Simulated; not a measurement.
Crystal: Sb2Au.

```
Au Sb
1.0
     0.00000    3.32800    3.32800
     3.32800    0.00000    3.32800
     3.32800    3.32800    0.00000
Au Sb
1 2
Direct
  0.00000 0.00000 0.00000
  0.75000 0.75000 0.75000
  0.25000 0.25000 0.25000
```

```yaml
Program: an electronic-structure code
Task: relaxation of cell and atoms
Functional: PBEsol
Potentials_or_basis: built-in PAW
Cutoff: "420 eV (not typed: the program's choice for these potentials)"
k_mesh: 7 × 7 × 7
Occupations: fermi-dirac, width 0.05 eV
Spin: no spin polarisation
```

At the start: volume 24.57 Å³/atom.

Task: Where does the relaxation end?

Result: It ends after 4 steps and the volume is 25.93 Å³/atom (+5.5 %); space group Fm-3m (No. 225, to 0.05 Å).

Step by step:
| step | energy change (eV) | largest force (eV/Å) | volume (Å³) |
| --- | --- | --- | --- |
| 1 | 0.0000 | 0.0000 | 73.72 |
| 2 | -0.0589 | 0.0000 | 78.37 |
| 3 | -0.0602 | 0.0000 | 77.80 |
| 4 | -0.0611 | 0.0000 | 77.80 |

Final structure:
```
Au Sb
1.0
     0.00000    3.38835    3.38835
     3.38835    0.00000    3.38835
     3.38835    3.38835    0.00000
Au Sb
1 2
Cartesian
  0.0000 0.0000 0.0000
  5.0825 5.0825 5.0825
  1.6942 1.6942 1.6942
```

Caveat: the plane-wave basis is chosen anew once the cell has moved, so the energies of steps on either side of that aren't comparable; the PAW data sets come from PBE, with cores solved anew for the run's functional, which leaves a small shift of forces and pressure.

Timing: the PBEsol cell relaxation behind this (3 atoms in its input) took 6.9 s of wall time on 2 threads of Arm Neoverse V2, with a peak memory of 0.38 GiB. Launch command: `dft run input.yaml --threads 2 --pin off --max-ram 5632MiB --backend cpu --events-out ev --progress --plain --runs-dir out`. The host was shared with other jobs. The program was a development build.
